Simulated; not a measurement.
# SnBr4, one structure, two calculations

Cell: a computed structure from the Materials Project (it need not be an observed phase), atoms as given.

Space group P2_1/c (No. 14); a = 10.5907, b = 7.1345, c = 10.7219 Å, β = 102.36°.

```
site  Wyckoff  site symmetry       x       y       z
  Sn       4e              1  0.7520  0.9226  0.1333
 Br5       4e              1  0.8090  0.0857  0.9514
 Br9       4e              1  0.9385  0.5746  0.8146
Br13       4e              1  0.6886  0.9019  0.5738
Br17       4e              1  0.5696  0.4149  0.6944
```

One atom of each set is listed.

First run. Computed with an electronic-structure code: DFT, PBE, plane waves and PAW, scalar-relativistic, 420 eV cutoff, Γ-centred 3×4×3 k-points, Fermi–Dirac smearing 0.02 eV.

| site | V_zz (10²¹ V/m²) | η |
| --- | --- | --- |
| Sn | -0.38 | 0.91 |
| Br5 | 55.6 | 0.03 |
| Br9 | 55.5 | 0.02 |
| Br13 | 55.4 | 0.01 |
| Br17 | 54.8 | 0.00 |

Second run. The same atoms and settings, except that the functional is r2SCAN and the cutoff is 500 eV.

Task: What does the second run give?

Result: 

```json
{"site": "Sn", "V_zz": "-0.39", "η": "0.93", "change of V_zz": "-0.01"}
{"site": "Br5", "V_zz": "54.6", "η": "0.03", "change of V_zz": "-0.99"}
{"site": "Br9", "V_zz": "54.5", "η": "0.02", "change of V_zz": "-1.05"}
{"site": "Br13", "V_zz": "54.5", "η": "0.01", "change of V_zz": "-0.93"}
{"site": "Br17", "V_zz": "53.8", "η": "0.00", "change of V_zz": "-0.99"}
```

The largest change of V_zz is on Br9, from 55.5 to 54.5. In per cent, |V_zz| changes by -2 on Br (all sites that start above 0.5). Isomer shifts (Sn against SnO₂, from the density at the nucleus and a line fitted to measured compounds for each functional; the lines scatter by about 0.1 mm/s, so smaller changes between functionals mean little): Sn 1.20 → 1.20 mm/s.

Without spin–orbit coupling (the program notes it for Sn) the gradients can shift by some per cent, and by up to a factor of two, as the program warns.
For the first run: The largest force is 0.3 eV/Å, so the atoms aren't at the calculated equilibrium and relaxing them would move these values.
For the second run: With these PAW files V_zz is typically within 2 to 3 % of all-electron values, but misses above 10 % occur on Sn.

Cost: of two timed runs behind this (inputs of 20 atoms), the shorter needed 97 s of wall time and the longer 3.1 min, on one thread of Intel Xeon Platinum 8488C (Sapphire Rapids). Launch command: `dft run input.yaml --threads 1 --pin off --max-ram 2560MiB --backend cpu --events-out ev --progress --plain --runs-dir out`. The hosts were shared, so the times are rough. The program was a development build.
